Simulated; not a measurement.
# ZrB (Fm-3m): reference runs

Reference runs on ZrB: the cell as given and a disturbed copy.

Program: an electronic-structure code. These are calculated values, not measurements. Logs are shortened: lines on timing, memory, paths and dates and some standing lists are left out, and cuts for length are marked.

## 1. Starting point

It takes space group Fm-3m (No. 225, cubic). The conventional cell has a = 4.650 Å, b = 4.650 Å, c = 4.650 Å, α = 90.00°, β = 90.00°, γ = 90.00°. Zr (site symmetry m-3m) is surrounded by 6 B at 2.33 Å. B (site symmetry m-3m) has 6 Zr at 2.33 Å as nearest neighbours.

## 2. Single point, PBE

The input, input.yaml:

```yaml
crystal:
  lattice:
    - [0.0, 2.325, 2.325]
    - [2.325, 0.0, 2.325]
    - [2.325, 2.325, 0.0]
  atoms:
    - { symbol: Zr, position: [0.0, 0.0, 0.0] }
    - { symbol: B, position: [0.5, 0.5, 0.5] }
hamiltonian:
  xc: pbe
  pseudopotentials: { kind: paw }
kpoints:
  mp_grid: { grid: [10, 10, 10] }
scf:
  occupations: { method: fermi_dirac, width: 0.05 }
output:
  forces: true
  stress: true
  eigenvalues: true
```

Potentials or basis: built-in PAW.

Started as:

```sh
$ dft run input.yaml --threads 1 --pin off --max-ram 2560MiB --backend cpu --events-out ev --progress --plain --runs-dir out
```

Log:

```text
Warning: RAYON_NUM_THREADS=1 ignored (pool sized by the plan → 1); use --threads N
Engine: dft, x86_64-unknown-linux-gnu
Pseudopotentials: kind: paw
Pseudopotential: Zr, paw, valence charge 12, recommended cutoff 420 eV (normal), Zr.paw
Pseudopotential: B, paw, valence charge 3, recommended cutoff 420 eV (normal), B.paw
Functional definition: PBE
  parameter kappa = 0.804
  parameter beta = 0.06672455060314922
  exchange = pbe_x(kappa = kappa, mu = beta*pi^2/3)
  correlation = pbe_c(beta = beta)
Crystal: 2 atoms, lattice volume = 25.136 Å³
Basis set: ecut = 420 eV, 531 PW (Γ), exchange–correlation on 48×48×48 points (8 copies of the dense FFT grid, shifted against one another)
Bands: 12, of which v1, the nominal top of the filled ones, is band 8 counted from 1 (7 counted from 0)
Symmetry: 48 space group operations
Space group: Fm-3m (ITA 225), of the structure as read, at distance tolerance 2.9e-5 Å
k-points: 47 of 1000
Non-local potential: Zr, projectors of the file, l = 0: 3, l = 1: 2, l = 2: 2, l = 3: 2
Non-local potential: B, projectors of the file, l = 0: 2, l = 1: 2, l = 2: 1
PAW form: soft (Blöchl's): semilocal exchange-correlation on the pseudo side does not see the compensation charge
PAW one-centre angular grid: Zr, 590 points (default); XC on 64 Gauss nodes
PAW one-centre angular grid: B, 110 points (default); XC on 64 Gauss nodes
Initial density: superposition of atomic densities (neutral atoms: chi_scale 0, normalization atom), corrected by the library's trained network
Initial wavefunctions: pseudopotential atomic-orbital guess
Functional: x = pbe(κ = 0.804, μ = 0.2195149727645171), c = pbe(β = 0.06672455060314922)
SCF iter   1: F=—  HF=-4340.124128 eV  |F-HF|=—  |Δ(HF+E_count)|=         —  Δρ=3.35e-3  dr2=2.66e-3  ethr=1.77e-3  ⟨swp⟩=5.1  Hψ=2836  notcnv=0
preconditioner: auto → none  [metal: Δε(μ)=0.072 eV  Ē_g=18.345 eV  σ=0.050 eV  W_gap=0.34  n_scr=8 (ndim 8)  ℏωp=26.7 eV  f_vac=0.000  D(μ)=1.05/eV (n_scr^D=14)  sad-step TF]
SCF iter   2: F=—  HF=-4340.123694 eV  |F-HF|=—  |Δ(HF+E_count)|=   4.34e-4  Δρ=2.14e-3  dr2=1.05e-3  ethr=1.77e-5  ⟨swp⟩=1.9  Hψ=1111  notcnv=0
SCF iter   3: F=—  HF=-4340.123526 eV  |F-HF|=—  |Δ(HF+E_count)|=   1.68e-4  Δρ=3.92e-4  dr2=4.10e-5  ethr=6.98e-6  ⟨swp⟩=2.0  Hψ=761  notcnv=0
SCF iter   4: F=—  HF=-4340.123517 eV  |F-HF|=—  |Δ(HF+E_count)|=   8.31e-6  Δρ=1.47e-4  dr2=3.36e-6  ethr=2.74e-7  ⟨swp⟩=2.0  Hψ=696  notcnv=0
SCF iter   5: F=—  HF=-4340.123516 eV  |F-HF|=—  |Δ(HF+E_count)|=   1.04e-6  Δρ=5.68e-5  dr2=8.36e-7  ethr=2.24e-8  ⟨swp⟩=2.0  Hψ=896  notcnv=0
SCF iter   6: F=-4340.123516 eV  HF=-4340.123516 eV  |F-HF|=4.18e-8  |Δ(HF+E_count)|=   2.03e-7  Δρ=1.38e-5  dr2=5.34e-8  ethr=6.67e-10  ⟨swp⟩=3.4  Hψ=2072  notcnv=0
SCF 1 converged in 6 iterations: F = -4340.123516 eV  dr2 = 5.34e-8
SCF converged after 6 iterations
Free energy (F): -4340.123516 eV
Harris-Foulkes:  -4340.123516 eV  (|F-HF|=4.18e-8)
Internal energy: -4340.114844 eV  (E = F + TS)
E sigma→0 (E₀):  -4340.119180 eV
Entropy (-TS):   -0.008672 eV (-4.336 meV/atom)
Fermi energy:    14.552674 eV
--- Per-component energies (eV) ---
  E_band       = -41.899492
  E_kinetic    = 388.635604
  E_local      = -561.352987  (includes V_loc(G=0)·N_el)
  E_nonlocal   = 92.661831
  E_hartree    = 177.359931
  E_xc         = -196.888798
  E_vxc        = -233.209852  (∫ρ·V_xc dr)
  E_paw        = -3032.903922  (= ΣΔE_a)
  E_vpaw       = -83.348896  (= ΣTr[D̂ρ^β])
  E_aug_tail   = 0.000018  (compensation charges beyond the density's cutoff)
  E_ewald      = -1207.626524
  E_smearing   = -0.008672  (= −TS)
  E_closure    = 0.000000  (closes the sum)
  Σ components = -4340.123516   (vs F -4340.123516, Δ=0.00e0)
--- Forces (eV/Å), atoms counted from 1 ---
  atom   1  Zr    -0.00000000     0.00000000     0.00000000
  atom   2  B      0.00000000    -0.00000000    -0.00000000
  max |Σ_I F_I| component: 1.08e-30 eV/Å
--- Stress (GPa, compression-positive) ---
       34.606358       0.000000       0.000000
        0.000000      34.606358      -0.000000
        0.000000       0.000000      34.606358
  P = ⅓ Tr σ = 34.6064 GPa (346.064 kbar)
--- Band table (eV; the first three rows and the last of 47) ---
  k-point 0: bands = ["-32.2012", "-9.9481", "-9.9481", "-9.9481", "6.2301", "16.4849", "16.4849", "16.4849", "18.2620", "18.2620", "18.3695", "18.3695"]
  k-point 1: bands = ["-32.1898", "-10.0464", "-9.9571", "-9.9571", "6.5026", "15.7144", "16.1807", "16.1807", "17.1573", "17.1573", "18.7450", "20.3159"]
  k-point 2: bands = ["-32.1599", "-10.2960", "-9.9808", "-9.9808", "7.2522", "14.3641", "14.9637", "14.9637", "17.6727", "17.6727", "19.2193", "22.5669"]
  k-point 46: bands = ["-32.0398", "-10.6299", "-10.4671", "-10.2908", "8.9276", "13.4775", "13.7461", "13.8673", "18.9872", "20.4622", "21.5076", "22.7170"]
```

It took 0.81 s on 1 thread of Intel Xeon Platinum 8375C at 2.90GHz (Ice Lake), shared host; peak memory 0.45 GiB.

What came out:

```
Free energy            : -4340.1235 eV
Pressure               : 34.6 GPa
Band gap on the k mesh : none (metal or under the smearing width)
```

Caveat: the pressure on the cell as given is tens of GPa.

## 3. Single point, PBE (atoms moved at random, drawn with an rms of 0.05 Å)

input.yaml, as its differences from that of step 2:

```diff
@@ -6,4 +6,4 @@
   atoms:
-    - { symbol: Zr, position: [0.0, 0.0, 0.0] }
-    - { symbol: B, position: [0.5, 0.5, 0.5] }
+    - { symbol: Zr, position: [-0.001592, 0.009886, 0.00417] }
+    - { symbol: B, position: [0.502429, 0.491319, 0.515216] }
 hamiltonian:
```

Potentials or basis: built-in PAW.

Started as:

```sh
$ dft run input.yaml --threads 1 --pin off --max-ram 2560MiB --backend cpu --events-out ev --progress --plain --runs-dir out
```

Run time: 8.5 s. Hardware: 1 thread of Intel Xeon Platinum 8375C at 2.90GHz (Ice Lake), shared host; peak memory 0.63 GiB.

The run converged. Its results:

```yaml
Free_energy: -4340.1106 eV
Pressure: 34.8 GPa
Largest_force: 0.503 eV/Å
Band_gap_on_the_k_mesh: none (metal or under the smearing width)
```

Forces on the atoms (eV/Å):
```
Zr  -0.169  0.340 -0.328
B    0.169 -0.340  0.329
```

Stress tensor (GPa, compression positive):
```
34.60  0.07 -0.07
 0.07 34.85  0.14
-0.07  0.14 34.83
```

Levels at points of the mesh, in eV from the Fermi level:
```csv
k point,band 6,band 7,band 8,band 9,band 10,band 11
"(0.00, 0.00, 0.00)",1.87,1.90,1.92,3.42,3.53,3.88
"(0.00, 0.00, -0.50)",-3.60,-1.41,-1.40,5.77,5.78,7.37
"(0.00, -0.50, 0.00)",-3.59,-1.42,-1.42,5.77,5.78,7.38
"(0.00, -0.50, -0.50)",-1.14,-0.30,2.53,2.58,5.50,6.94
"(-0.50, 0.00, 0.00)",-3.61,-1.41,-1.40,5.77,5.77,7.37
"(-0.50, 0.00, -0.50)",-1.13,-0.29,2.54,2.57,5.49,6.94
"(-0.50, -0.50, 0.00)",-1.13,-0.29,2.54,2.57,5.49,6.94
"(-0.50, -0.50, -0.50)",-3.61,-1.41,-1.40,5.77,5.77,7.37
```
